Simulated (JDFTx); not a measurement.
# MnSe (F-43m) in JDFTx: a series of runs

Aim: see how the results for MnSe move with the level of theory and the settings. Levels: LDA, PBEsol. Tasks: single point.

Program: JDFTx 1.7.0 (patched build). These are calculated values, not measurements. Logs are shortened: lines on timing, memory, paths and dates and some standing lists are left out, and cuts for length are marked. The log counts tension as positive stress, the text compression.

## 1. The structure

It takes space group F-43m (No. 216, cubic). Conventional cell: a = 5.820 Å, b = 5.820 Å, c = 5.820 Å, α = 90.00°, β = 90.00°, γ = 90.00°. Around Se (site symmetry -43m) lie 4 Mn at 2.52 Å. Around Mn (site symmetry -43m) lie 4 Se at 2.52 Å.

## 2. Single point, LDA, collinear spin, ferromagnetic start

The input, MnSe.in:

```
lattice \
    0.0000000000     5.4991030227     5.4991030227 \
    5.4991030227     0.0000000000     5.4991030227 \
    5.4991030227     5.4991030227     0.0000000000
coords-type Lattice
ion Se     0.7500000000     0.7500000000     0.7500000000 1
ion Mn     0.0000000000     0.0000000000     0.0000000000 1

ion-species pseudo/Se.upf
ion-species pseudo/Mn.upf
elec-cutoff 48 384
elec-ex-corr lda-PW
kpoint-folding 8 8 8
elec-smearing Gauss 0.00036749322
elec-n-bands 25
spintype z-spin
initial-magnetic-moments Mn 4
elec-initial-magnetization 4 no
electronic-SCF nIterations 100 energyDiffThreshold 1e-09
electronic-minimize nIterations 30 energyDiffThreshold 1e-7
converge-empty-states yes
forces-output-coords Cartesian

dump-name run.$VAR
dump End Ecomponents EigStats BandEigs Kpoints Forces Stress ElecDensity Dtot
```

Potentials or basis: PseudoDojo-SR-LDA-0.4.1-standard with smoothed tails.

On the command line:

```sh
$ jdftx -c 1 -i MnSe.in -o MnSe.out
```

What it wrote:

```text
*************** JDFTx 1.7.0 (patched build) ***************

Input parsed successfully to the following command list (including defaults):
[... the input with its defaults ...]

---------- Setting up symmetries ----------

Found 48 point-group symmetries of the bravais lattice
Found 24 space-group symmetries with basis
Applied RMS atom displacement 0 bohrs to make symmetries exact.

---------- Initializing the Grid ----------
R =
[            0       5.4991       5.4991  ]
[       5.4991            0       5.4991  ]
[       5.4991       5.4991            0  ]
unit cell volume = 332.587
G =
[  -0.571292   0.571292   0.571292  ]
[   0.571292  -0.571292   0.571292  ]
[   0.571292   0.571292  -0.571292  ]
Minimum fftbox size, Smin = [  72  72  72  ]
Chosen fftbox size, S = [  72  72  72  ]

---------- Initializing tighter grid for wavefunction operations ----------
R =
[            0       5.4991       5.4991  ]
[       5.4991            0       5.4991  ]
[       5.4991       5.4991            0  ]
unit cell volume = 332.587
G =
[  -0.571292   0.571292   0.571292  ]
[   0.571292  -0.571292   0.571292  ]
[   0.571292   0.571292  -0.571292  ]
Minimum fftbox size, Smin = [  52  52  52  ]
Chosen fftbox size, S = [  54  54  54  ]

---------- Exchange Correlation functional ----------
Initalized Slater LDA exchange.
Initalized Perdew-Wang LDA correlation.

---------- Setting up pseudopotentials ----------
Width of ionic core gaussian charges (only for fluid interactions / plotting) set to 0

Reading pseudopotential file 'pseudo/Se.upf':
  'Se' pseudopotential, 'SLA  PW   NOGX NOGC' functional
  Generated using ONCVPSP code by D. R. Hamann
  16 valence electrons, 3 orbitals, 6 projectors, 1001 radial grid points, with lMax = 2
    3D    l: 2   occupation: 10.0   eigenvalue: -1.961952
    4S    l: 0   occupation:  2.0   eigenvalue: -0.642496
    4P    l: 1   occupation:  4.0   eigenvalue: -0.244581
  Core radius for overlap checks: 1.82 bohrs.

Reading pseudopotential file 'pseudo/Mn.upf':
  'Mn' pseudopotential, 'SLA  PW   NOGX NOGC' functional
  Generated using ONCVPSP code by D. R. Hamann
  15 valence electrons, 4 orbitals, 6 projectors, 1001 radial grid points, with lMax = 2
    3S    l: 0   occupation:  2.0   eigenvalue: -3.138661
    3P    l: 1   occupation:  6.0   eigenvalue: -2.002460
    3D    l: 2   occupation:  5.0   eigenvalue: -0.257579
    4S    l: 0   occupation:  2.0   eigenvalue: -0.194140
  Core radius for overlap checks: 1.55 bohrs.

Initialized 2 species with 2 total atoms.

Folded 1 k-points by 8x8x8 to 512 k-points.

---------- Setting up k-points, bands, fillings ----------
Adding inversion symmetry to k-mesh for non-inversion-symmetric unit cell.
Reduced to 29 k-points under symmetry.
Computing the number of bands and number of electrons
Calculating initial fillings.
nElectrons:  31.000000   nBands: 25   nStates: 58

----- Setting up reduced wavefunction bases (one per k-point) -----
average nbasis = 5281.049 , ideal nbasis = 5282.767

---------- Setting up ewald sum ----------
Optimum gaussian width for ewald sums = 2.497597 bohr.
Real space sum over 1331 unit cells with max indices [  5  5  5  ]
Reciprocal space sum over 2197 terms with max indices [  6  6  6  ]

---------- Allocating electronic variables ----------
Initializing wave functions:  linear combination of atomic orbitals
Note: number of bands (25) exceeds available atomic orbitals (19)
Se pseudo-atom occupations:   s ( 2 )  p ( 4 )  d ( 10 )
Mn (M=4) pseudo-atom majority spin occupations:   s ( 1 0.5 )  p ( 3 )  d ( 5 )
Mn (M=4) pseudo-atom minority spin occupations:   s ( 1 0 )  p ( 3 )  d ( 1.5 )
	FillingsUpdate:  mu: +0.960972767  nElectrons: 31.000000  magneticMoment: [ Abs: 0.21798  Tot: +0.21756 ]
LCAOMinimize: Iter:   0  F: -207.8178912433466223  |grad|_K:  1.413e-02  alpha:  1.000e+00
	FillingsUpdate:  mu: +0.940318566  nElectrons: 31.000000  magneticMoment: [ Abs: 0.33989  Tot: +0.33984 ]
LCAOMinimize: Iter:   1  F: -208.4944689241456786  |grad|_K:  1.299e-02  alpha:  9.068e-02  linmin: -7.222e-02  cgtest:  9.513e-01
LCAOMinimize: Encountered beta<0, resetting CG.
[... 46 lines of inner loops ...]
LCAOMinimize: Iter:  16  F: -215.5388592723061265  |grad|_K:  1.369e-06  alpha:  1.004e+00  linmin:  1.041e-02  cgtest: -6.794e-02
	FillingsUpdate:  mu: +0.328051278  nElectrons: 31.000000  magneticMoment: [ Abs: 4.91613  Tot: +4.91613 ]
LCAOMinimize: Iter:  17  F: -215.5388592876348923  |grad|_K:  7.549e-07  alpha:  4.669e-01  linmin:  1.029e-04  cgtest:  5.237e-02
LCAOMinimize: Converged (|Delta F|<1.000000e-06 for 2 iters).

-------- Electronic minimization -----------
Will mix electronic density at each iteration.
	FillingsUpdate:  mu: +0.328051278  nElectrons: 31.000000  magneticMoment: [ Abs: 4.91613  Tot: +4.91613 ]
	FillingsUpdate:  mu: +0.308509308  nElectrons: 31.000000  magneticMoment: [ Abs: 4.91613  Tot: +4.91613 ]
SCF: Cycle:  0   F: -215.587482543342873   dF: -4.862e-02   |Residual|: 1.218e-01   |deigs|: 1.291e-01
	FillingsUpdate:  mu: +0.295695963  nElectrons: 31.000000  magneticMoment: [ Abs: 4.72219  Tot: +4.72123 ]
SCF: Cycle:  1   F: -215.594557655312087   dF: -7.075e-03   |Residual|: 4.279e-02   |deigs|: 2.161e-02
	FillingsUpdate:  mu: +0.296507200  nElectrons: 31.000000  magneticMoment: [ Abs: 4.71272  Tot: +4.71253 ]
SCF: Cycle:  2   F: -215.596031611305136   dF: -1.474e-03   |Residual|: 2.101e-02   |deigs|: 6.312e-03
	FillingsUpdate:  mu: +0.296067785  nElectrons: 31.000000  magneticMoment: [ Abs: 4.79996  Tot: +4.79995 ]
SCF: Cycle:  3   F: -215.596116306184513   dF: -8.469e-05   |Residual|: 9.386e-03   |deigs|: 1.507e-03
	FillingsUpdate:  mu: +0.297147706  nElectrons: 31.000000  magneticMoment: [ Abs: 4.84404  Tot: +4.84398 ]
SCF: Cycle:  4   F: -215.596130843132443   dF: -1.454e-05   |Residual|: 3.715e-03   |deigs|: 8.487e-04
	FillingsUpdate:  mu: +0.297088018  nElectrons: 31.000000  magneticMoment: [ Abs: 4.83226  Tot: +4.83225 ]
SCF: Cycle:  5   F: -215.596131605480139   dF: -7.623e-07   |Residual|: 1.308e-03   |deigs|: 1.991e-04
	FillingsUpdate:  mu: +0.297096191  nElectrons: 31.000000  magneticMoment: [ Abs: 4.83152  Tot: +4.83149 ]
SCF: Cycle:  6   F: -215.596132016373019   dF: -4.109e-07   |Residual|: 4.450e-04   |deigs|: 1.218e-04
	FillingsUpdate:  mu: +0.297157776  nElectrons: 31.000000  magneticMoment: [ Abs: 4.83189  Tot: +4.83186 ]
SCF: Cycle:  7   F: -215.596132164380151   dF: -1.480e-07   |Residual|: 1.740e-04   |deigs|: 1.071e-04
	FillingsUpdate:  mu: +0.297184741  nElectrons: 31.000000  magneticMoment: [ Abs: 4.83209  Tot: +4.83206 ]
SCF: Cycle:  8   F: -215.596132190335197   dF: -2.596e-08   |Residual|: 8.122e-05   |deigs|: 6.820e-05
	FillingsUpdate:  mu: +0.297190547  nElectrons: 31.000000  magneticMoment: [ Abs: 4.83209  Tot: +4.83206 ]
SCF: Cycle:  9   F: -215.596132198923470   dF: -8.588e-09   |Residual|: 2.534e-05   |deigs|: 6.304e-05
	FillingsUpdate:  mu: +0.297190208  nElectrons: 31.000000  magneticMoment: [ Abs: 4.83203  Tot: +4.83200 ]
SCF: Cycle: 10   F: -215.596132201791193   dF: -2.868e-09   |Residual|: 1.332e-05   |deigs|: 6.608e-05
	FillingsUpdate:  mu: +0.297191159  nElectrons: 31.000000  magneticMoment: [ Abs: 4.83202  Tot: +4.83199 ]
SCF: Cycle: 11   F: -215.596132203064258   dF: -1.273e-09   |Residual|: 6.063e-06   |deigs|: 5.639e-05
	FillingsUpdate:  mu: +0.297191423  nElectrons: 31.000000  magneticMoment: [ Abs: 4.83203  Tot: +4.83200 ]
SCF: Cycle: 12   F: -215.596132203350237   dF: -2.860e-10   |Residual|: 1.827e-06   |deigs|: 4.162e-05
	FillingsUpdate:  mu: +0.297191322  nElectrons: 31.000000  magneticMoment: [ Abs: 4.83203  Tot: +4.83200 ]
SCF: Cycle: 13   F: -215.596132203509654   dF: -1.594e-10   |Residual|: 2.304e-06   |deigs|: 1.473e-04
SCF: Converged (|Delta E|<1.000000e-09 for 2 iters).

Setting wave functions to eigenvectors of Hamiltonian
Converging empty states (this may take a while): |deigs|: 2.349e-04

# Stress tensor in Cartesian coordinates [Eh/a0^3]:
[    9.564e-05            0            0  ]
[            0    9.564e-05            0  ]
[            0            0    9.564e-05  ]

# Ionic positions in lattice coordinates:
ion Se   0.750000000000000   0.750000000000000   0.750000000000000 1
ion Mn   0.000000000000000   0.000000000000000   0.000000000000000 1

# Forces in Cartesian coordinates:
force Se   0.000000000000000   0.000000000000000  -0.000000000000000 1
force Mn   0.000000000000000   0.000000000000000  -0.000000000000000 1

# Energy components:
   Eewald =     -117.7577466984059100
       EH =       76.2936892125816684
     Eloc =     -214.6673480085559333
      Enl =      -58.7077840783436287
      Exc =      -42.0050596781699355
 Exc_core =       14.3862513552669000
       KE =      126.8618762650581573
-------------------------------------
     Etot =     -215.5961216305686605
       TS =        0.0000105729410075
-------------------------------------
        F =     -215.5961322035096543

IonicMinimize: Iter:   0  F: -215.596132203509654  |grad|_K:  9.320e-36
IonicMinimize: Converged (|grad|_K<1.000000e-04).

#--- Lowdin population analysis ---
# oxidation-state Se -0.803
# magnetic-moments Se +0.256
# oxidation-state Mn +0.963
# magnetic-moments Mn +4.500

Dumping 'run.eigStats' ...
	eMin: -2.677116 at state 0 ( [ +0.000000 +0.000000 +0.000000 ] spin 1 )
	HOMO: +0.296780 at state 47 ( [ +0.000000 +0.375000 +0.500000 ] spin -1 )
	mu  : +0.297192
	LUMO: +0.297239 at state 46 ( [ +0.000000 +0.375000 +0.375000 ] spin -1 )
	eMax: +0.861167 at state 46 ( [ +0.000000 +0.375000 +0.375000 ] spin -1 )
	HOMO-LUMO gap: +0.000459
	Optical gap  : +0.019866 at state 57 ( [ +0.250000 +0.500000 -0.250000 ] spin -1 )
Done!
```

Wall time 13 min (1 thread of Arm Neoverse V1, shared host); peak memory 0.37 GiB.

Results:

```
Free energy            : -5866.6696 eV
Pressure               : -2.8 GPa
Band gap on the k mesh : none (metal or under the smearing width)
Net moment             : 4.83 μB per cell
Absolute moment        : 4.83 μB per cell
Site moments           : Se +0.26; Mn +4.50 μB
Loewdin charges        : Se -0.80; Mn +0.96 e
```

Caveat: the atomic charges don't sum to the cell's charge; a cell with one magnetic atom can't hold antiferromagnetic order, which such compounds often take; semilocal functionals often make such compounds metallic where correlation or magnetic order opens a gap, which also shifts bond lengths. With open d or f shells a metallic result of LDA can be an artefact of self-interaction; +U or a hybrid may open a gap.

(Part 1 of 2 ends here.)
